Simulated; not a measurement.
# HfCo: do energies and stresses tell the same story?

Theory: DFT PBEsol, scalar-relativistic, plane waves, PAW.

Cutoff 420 eV; k points 14×14×14 on the computed 2-atom cell (Γ-centred); Gaussian smearing, width 0.10 eV; no spin polarisation.

Relaxed cell: Pm-3m, a = 3.110 Å, b = 3.110 Å, c = 3.110 Å, α = 90.00°, β = 90.00°, γ = 90.00°, 2 atoms in the primitive cell. Whether it is the stable form of this composition wasn't checked.

Energies at zero smearing and pressures from the stress tensor, at volumes with shape and atoms relaxed:
| V (Å³/atom) | E − E(first) (meV/atom) | P (GPa) |
| --- | --- | --- |
| 13.236 | 0.00 | 29.40 |
| 13.687 | -69.76 | 20.34 |
| 14.138 | -115.83 | 12.53 |
| 14.589 | -141.45 | 5.80 |
| 15.040 | -149.41 | 0.00 |
| 15.492 | -142.20 | -5.00 |
| 15.943 | -121.89 | -9.31 |
| 16.544 | -77.55 | -14.13 |

Problem. Check P = −dE/dV between neighbouring volumes, and get the bulk modulus from the pressures alone.

Solution. With 1 eV/Å³ = 160.2 GPa:
| middle V (Å³/atom) | −ΔE/ΔV (GPa) | mean P (GPa) |
| --- | --- | --- |
| 13.461 | 24.769 | 24.870 |
| 13.912 | 16.361 | 16.434 |
| 14.364 | 9.095 | 9.164 |
| 14.815 | 2.829 | 2.898 |
| 15.266 | -2.563 | -2.502 |
| 15.717 | -7.210 | -7.155 |
| 16.244 | -11.809 | -11.717 |

The two differ by 0.10 GPa at most. The mean of two end pressures misses the average over a step by about ΔV² P″/12, up to 0.11 GPa here; with that taken off 0.02 GPa remains. Around V = 15.040 Å³/atom, the two neighbours give B = −V ΔP/ΔV = 15.040 × 10.80 / 0.902 = 180.0 GPa, against B0 = 179.3 GPa from the Birch–Murnaghan fit of the energies.

Spin-orbit coupling is left out, which matters for the bands of heavy elements. Spin polarisation was left out, and a magnetic state may lie lower.

A ferromagnetic start lost its moments in a first run, so spin was left out; other magnetic orders weren't tried.

Wall-clock times with 2 atoms in the input, where recorded: PBEsol single point (5 runs), 9 to 43 s each on one thread of Arm Neoverse N1; PBEsol cell relaxation, 15 s on 2 threads of Intel Xeon Platinum 8488C (Sapphire Rapids). Launch command of the longest: `dft run input.yaml --threads 1 --pin off --max-ram 2560MiB --backend cpu --events-out ev --progress --plain --runs-dir out`. Each time covers all that its run computed. The hosts were shared, so the times are rough. The program was a development build.
